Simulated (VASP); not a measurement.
Set up this calculation in VASP 6.6.1, as the native input.

| Item | Value |
| --- | --- |
| Task | single point |
| Functional | PBE |
| Dispersion | D3(BJ) |
| Potentials or basis | VASP PAW PBE potentials, release 64 (H, O) |
| Cutoff | 520 eV |
| k mesh | 2 × 2 × 2 |
| Occupations | fermi-dirac, width 0.05 eV |
| Spin | no spin polarisation |
| Dipole correction | no |
| Further INCAR settings | LREAL = Auto; ALGO = Normal; EDIFF = 1e-07; NBANDS = 48 |

The structure of H15O8 (a cell with a defect) lies in POSCAR:

```
H15O8
1.0
    4.6779000000      0.0000000000      0.0000000000
    0.0000000000      4.6779000000      0.0000000000
    0.0000000000      0.0000000000      6.8029000000
H O
15 8
Direct
   -0.0113298702      0.3313238846      0.3893486601
    0.2348489707     -0.0220825584     -0.0490379103
    0.5860321939      0.2979755873      0.7106822091
    0.4437675025      0.2054340623      0.0802892884
    0.6642938071      0.9963658907      0.6194270091
    0.4013766861      0.4580474144      0.3197018918
    0.7415506958      0.0435024263      0.4231577710
   -0.1416020009     -0.2576155967      0.7906040071
    0.4019752453      0.5301737959      0.5923797204
    0.2538746019      0.9787297719      0.4154257743
   -0.0679792214      0.6042882490      0.5518087874
   -0.1045768400      0.4463968875      1.0939452292
    0.8216507407     -0.0137882383      0.9432006938
    0.1875414182      0.4626007396      0.9676902497
    0.4950939524      0.7278693431      0.1998706434
    0.0795228628      0.0428824900      0.3279336753
    0.0244767951      0.5523204857      0.4233341663
   -0.0077385151      0.4387438808     -0.0400858457
   -0.0961756344     -0.0448064302      0.7938526217
    0.4764744864      0.4822463071      0.7294242161
    0.4296158533      0.0011543641      1.0184774140
    0.5614057590     -0.0140020094      0.4932455276
    0.5486436221      0.5232262340      0.2149524468
```

These files were run (other wordings do the same):

INCAR

```
SYSTEM = H15O8
PREC     = Accurate       ! precision mode
ENCUT    = 520            ! plane-wave cutoff, eV
EDIFF    = 1E-7           ! SCF threshold, eV
ISMEAR   = -1             ! smearing method
SIGMA    = 0.05           ! smearing width, eV
LREAL    = Auto         
LASPH    = .TRUE.         ! aspherical terms in the spheres
NELM     = 100            ! most SCF steps
ALGO     = Normal         ! electronic algorithm
ISIF     = 2              ! what is computed and relaxed
LWAVE    = .FALSE.        ! write WAVECAR
LCHARG   = .TRUE.         ! write CHGCAR
GGA      = PE             ! functional
IVDW     = 12             ! dispersion correction
LELF     = .TRUE.         ! ELF
LVHAR    = .TRUE.       
NBANDS   = 48             ! bands
```

KPOINTS

```
Automatic mesh
0
G
  2 2 2
  0 0 0
```

Potentials or basis: VASP PAW PBE potentials, release 64 (H, O).

The run is started by

```sh
$ cat potpaw_PBE.64/H/POTCAR potpaw_PBE.64/O/POTCAR > POTCAR
$ mpirun -np 1 vasp_std > vasp.out
```

It gave:

- Pressure: -0.6 GPa
- Largest force: 4.212 eV/Å
- Band gap on the k mesh: none (metal or under the smearing width)
- Dispersion energy per atom: -0.056 eV

Caveat: the k mesh is coarse (spacing up to 0.67 Å⁻¹), so the values aren't converged; an odd number of electrons without spin polarisation forces a metal; a magnetic or distorted state may lie lower.

Run time: 100 s on 1 thread of Intel(R) Xeon(R) Platinum 8488C (Sapphire Rapids), on a shared host, peak memory 0.26 GiB.
